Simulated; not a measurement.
# Fe: pressure against volume

An exercise on one series of results from a longer session: the logs are not shown, and one member is left open.

Method: DFT PBE, scalar-relativistic.

7 further runs of the same task are left out: 7 that didn't finish.

## The starting structure

It takes space group P-1 (No. 2, triclinic). The conventional cell has a = 2.415 Å, b = 2.647 Å, c = 4.273 Å, α = 89.96°, β = 89.90°, γ = 63.01°. Fe (site symmetry 1) is surrounded by 12 Fe at 2.42 to 2.69 Å.

Coordinates:

```cif
data_structure
_symmetry_space_group_name_H-M 'P-1'
_symmetry_Int_Tables_number 2
_cell_length_a 2.4154
_cell_length_b 2.6470
_cell_length_c 4.2731
_cell_angle_alpha 89.958
_cell_angle_beta 89.903
_cell_angle_gamma 63.011
_cell_volume 24.34
loop_
_atom_site_label
_atom_site_type_symbol
_atom_site_symmetry_multiplicity
_atom_site_Wyckoff_symbol
_atom_site_fract_x
_atom_site_fract_y
_atom_site_fract_z
_atom_site_occupancy
Fe1 Fe 2 i 0.86300 0.77052 0.75000 1
```

The file gives the conventional cell by its symmetry; the runs use the cell typed in the input.

The cell is one relaxed in the Materials Project, used as it stands.

Atoms are numbered in the order of the input: Fe1, Fe2.

The first run:

The input, input.yaml:

```yaml
crystal:
  lattice:
    - [2.3827293096, 0.0, 0.0]
    - [1.1850208813, 2.3267961332, 0.0]
    - [0.0071596108, -0.000158778, 4.2153352592]
  atoms:
    - { symbol: Fe, position: [0.86300463, 0.77051534, 0.7500009], spin: 3.0 }
    - { symbol: Fe, position: [0.13699537, 0.22948466, 0.2499991], spin: 3.0 }
magnetization:
  spin_polarized: true
kpoints:
  mp_grid: { grid: [19, 17, 10] }
scf:
  occupations: { method: fermi_dirac, width: 0.05 }
hamiltonian:
  xc: pbe
  pseudopotentials: { kind: paw }
output:
  forces: true
  stress: true
  eigenvalues: true
  efg: { contact_densities: true }
```

Run with:

```
$ dft run input.yaml --threads 1 --pin off --max-ram 3072MiB --backend cpu --events-out ev --progress --plain --runs-dir out
```

Steps of the session up to this table: Volume × 0.96, PAW; Volume × 0.98, PAW; Volume × 1.02, PAW; Volume × 1.04, PAW.

One table of the session follows, with a row left open; its other results are not shown here.

It belongs to the step «The equation of state». 

| method | volume (Å³/atom) | F above the lowest (meV/atom) | largest force (eV/Å) | moment Fe1 (μB) |
| --- | --- | --- | --- | --- |
| PAW | 11.685 | 2.1 | 0.065 | 2.43 |
| PAW | 11.929 | 0.0 | 0.065 | 2.50 |
| PAW | 12.172 | 1.9 | 0.069 | 2.57 |
| PAW | 12.415 | 7.5 | 0.071 | 2.62 |
| PAW | 12.659 | ? | ? | ? |

Estimate the missing values for PAW, 12.659.

As computed: F above the lowest (meV/atom): 17.0; largest force (eV/Å): 0.068; moment Fe1 (μB): 2.65. In the column «F above the lowest (meV/atom)» it is the highest.

Timing: 5 timed runs behind this (inputs of 2 atoms) took 64 to 98 s of wall time each (median 72 s), on one thread of Intel Xeon 6975P-C (Granite Rapids). The hosts were shared, so the times are rough. The program was a development build.
